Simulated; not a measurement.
Crystal: MgO2.

```
Mg O
1.0
     4.82861    0.00000    0.00000
     0.00000    4.82861    0.00000
     0.00000    0.00000    4.82861
Mg O
4 8
Cartesian
  0.0000 0.0000 0.0000
  2.4143 0.0000 2.4143
  2.4143 2.4143 0.0000
  0.0000 2.4143 2.4143
  2.8461 4.3968 0.4318
  4.3968 0.4318 2.8461
  0.4318 2.8461 4.3968
  1.9825 1.9825 1.9825
  2.8461 2.8461 2.8461
  4.3968 1.9825 0.4318
  0.4318 4.3968 1.9825
  1.9825 0.4318 4.3968
```

The cell is a database's computed one.

| Quantity | Value |
| --- | --- |
| Program | unnamed code |
| Task | relaxation of cell and atoms |
| Functional | revPBE |
| Dispersion | D4 |
| Potentials or basis | built-in PAW |
| Cutoff | 420 eV (not typed: the program's choice for these potentials) |
| k mesh | 6 × 6 × 6 |
| Occupations | fermi-dirac, width 0.05 eV |
| Spin | no spin polarisation |

At the start: volume 9.38 Å³/atom.

How do energy, volume and symmetry change on relaxing?

It ends after 7 steps and the volume is 9.64 Å³/atom (+2.7 %); space group Pa-3 (No. 205, to 0.05 Å).

The path:
```csv
step,energy change (eV),largest force (eV/Å),volume (Å³)
1,0.0000,0.0949,112.58
2,-0.0172,0.0491,113.90
3,-0.0194,0.0002,115.40
4,-0.0192,0.0086,115.45
5,-0.0350,0.0092,115.45
6,-0.0343,0.0017,115.64
7,-0.0354,0.0017,115.64
```

Final structure:
```
Mg O
1.0
     4.87197    0.00000    0.00000
     0.00000    4.87197    0.00000
     0.00000    0.00000    4.87197
Mg O
4 8
Cartesian
  0.0000 0.0000 0.0000
  2.4360 0.0000 2.4360
  2.4360 2.4360 0.0000
  0.0000 2.4360 2.4360
  2.8706 4.4373 0.4347
  4.4373 0.4347 2.8706
  0.4347 2.8706 4.4373
  2.0013 2.0013 2.0013
  2.8706 2.8706 2.8706
  4.4373 2.0013 0.4347
  0.4347 4.4373 2.0013
  2.0013 0.4347 4.4373
```

Caveat: the plane-wave basis is chosen anew once the cell has moved, so the energies of steps on either side of that aren't comparable; the pressure holds a Pulay correction of +0.8 GPa for the finite cutoff; the PAW data sets come from PBE, with cores solved anew for the run's functional, which leaves a small shift of forces and pressure.

Time and hardware: the revPBE+D4 cell relaxation behind this (12 atoms in its input) took 15 s of wall time on 4 threads of Arm Neoverse V2, with a peak memory of 0.5 GiB. The command was `dft run input.yaml --threads 4 --pin off --max-ram 11264MiB --backend cpu --events-out ev --progress --plain --runs-dir out`. The host was shared, and the program was a development build.
